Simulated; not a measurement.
# Electric field gradients in InGaAs2

Level of theory: DFT PBEsol, scalar-relativistic, plane waves, PAW. Settings: 420 eV plane-wave cutoff, Γ-centred 12×12×12 mesh, Fermi-Dirac smearing of 0.15 eV. No spin polarisation.

The cell, relaxed at this level:
```
CELL_PARAMETERS angstrom
2.07660 1.19892 6.80728
-2.07660 1.19892 6.80728
0.00000 -2.39785 6.80728
ATOMIC_POSITIONS crystal
In 0.62428 0.62428 0.62428
Ga 0.12507 0.12507 0.12507
As 0.00531 0.00531 0.00531
As 0.49534 0.49534 0.49534
```

Without a gap these results depend on the k mesh and the smearing. Spin–orbit coupling is left out, which matters for gradients at heavy nuclei.

Task: Give V_zz (10²¹ V/m²) and the asymmetry η at each distinct site.

Result:
| atom | V_zz | η |
| --- | --- | --- |
| In (atom 1) | 0.438 | 0.00 |
| Ga (atom 2) | -1.04 | 0.00 |
| As (atom 3) | 2.90 | 0.00 |
| As (atom 4) | -2.26 | 0.00 |

Whether InGaAs2 exists in this form wasn't checked. The bands only touch here, so at this level the crystal is a zero-gap semiconductor or semimetal, not an ordinary metal; spin–orbit coupling, left out, can open or move such a gap.

Timing: a run of the calculation behind this (4 atoms in its input, 3 SCF iterations) took 24 s of wall time on 2 threads of Arm Neoverse V2, with a peak memory of 0.74 GiB. The host was shared, so the time is rough. The program was a development build.
